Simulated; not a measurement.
**How SrPd$_{5}$ stores the work of compression**

Theory: DFT PBEsol, scalar-relativistic, plane waves, PAW. Settings: 420 eV cutoff, 12×12×8 k-mesh, Gaussian smearing of 0.10 eV, no spin polarisation.

Starting point, cell and atoms relaxed:

```yaml
crystal:
  lattice:
    - [5.36284, 0.00000, 0.00000]
    - [-2.68142, 4.64435, 0.00000]
    - [0.00000, 0.00000, 4.35375]
  atoms:
    - { symbol: Sr, position: [0.00000, 0.00000, 0.00000] }
    - { symbol: Pd, position: [0.33333, 0.66667, 0.00000] }
    - { symbol: Pd, position: [0.66667, 0.33333, 0.00000] }
    - { symbol: Pd, position: [0.50000, 0.00000, 0.50000] }
    - { symbol: Pd, position: [0.50000, 0.50000, 0.50000] }
    - { symbol: Pd, position: [0.00000, 0.50000, 0.50000] }
```

Cell and atoms were relaxed at each target pressure within the start's symmetry (P6/mmm), at zero temperature; other phases can be more stable under pressure. H = E + PV with P the target; E is the free energy at the smearing used, whose derivative the pressure is, per atom and counted from zero pressure. The mesh named is that at zero pressure; some other pressures ran on another.

| P (GPa) | V (Å³/atom) | E − E0 (meV) | H − H0 (meV) |
| --- | --- | --- | --- |
| 0 | 18.073 | 0.0 | 0.0 |
| 3 | 17.684 | 3.5 | 334.7 |
| 8 | 17.119 | 22.6 | 877.4 |
| 15 | 16.486 | 67.5 | 1611.0 |
| 30 | 15.459 | 208.8 | 3103.5 |
| 60 | 14.105 | 578.9 | 5861.2 |

Problem. Thermodynamics gives dH/dP = V along a relaxed path. Integrate V over P by the trapezoid rule and compare with the computed enthalpies.

Solution. With 1 eV/Å³ = 160.22 GPa, each step adds the mean volume times ΔP / 160.22:
```csv
P (GPa),∫V dP (meV),H − H0 (meV),difference (meV)
3,334.8,334.7,0.1
8,877.8,877.4,0.4
15,1611.9,1611.0,0.9
30,3107.3,3103.5,3.9
60,5875.2,5861.2,14.0
```

V(P) curves upward, so the trapezoid rule runs high; integrating a smooth curve through the same points (P as a polynomial of degree 4 in ln V) puts that excess at about 13.6 meV at 60 GPa, against the 14.0 meV found.

Problem. At 60 GPa, how much of the enthalpy change is stored energy and how much is the PV term?

Solution. E rises by 579 meV/atom and PV is 60 × 14.105 / 160.22 = 5282 meV/atom, so PV makes 90 % of ΔH. So between rival structures at high pressure a small difference in volume can outweigh the difference in energy: 1 % of this volume is worth 52.8 meV/atom at this pressure.

Problem. What bulk modulus do the lowest pressures give, and how is the compression shared among the axes?

Solution. From the pressures that the runs reached, -2.99 GPa (18.530 Å³) and 2.97 GPa (17.684 Å³), B = −ΔP/Δln V = 5.96 / 0.0467 = 128 GPa, a mean over that range. The linear compressibilities −Δln(length)/ΔP are 3.02 along a, 3.02 along b, 1.79 along c (in TPa⁻¹). With fixed angles they add up to 1/B: 7.84 against 7.84. Softest: a and b, at 39 % of the volume change per axis.

Run times: 7 of the runs behind this (inputs of 6 atoms) needed 1.8 to 2.8 min of wall time each (median 2 min), on one thread of Intel Xeon Platinum 8124M (Skylake/Cascade Lake) or Intel Xeon Platinum 8259CL (Skylake/Cascade Lake). Among them: PBEsol cell relaxation, 2.8 min. Launch command: `dft run input.yaml --threads 1 --pin off --max-ram 2560MiB --backend cpu --events-out ev --progress --plain --runs-dir out`. The hosts were shared, so the times are rough. The program was a development build.
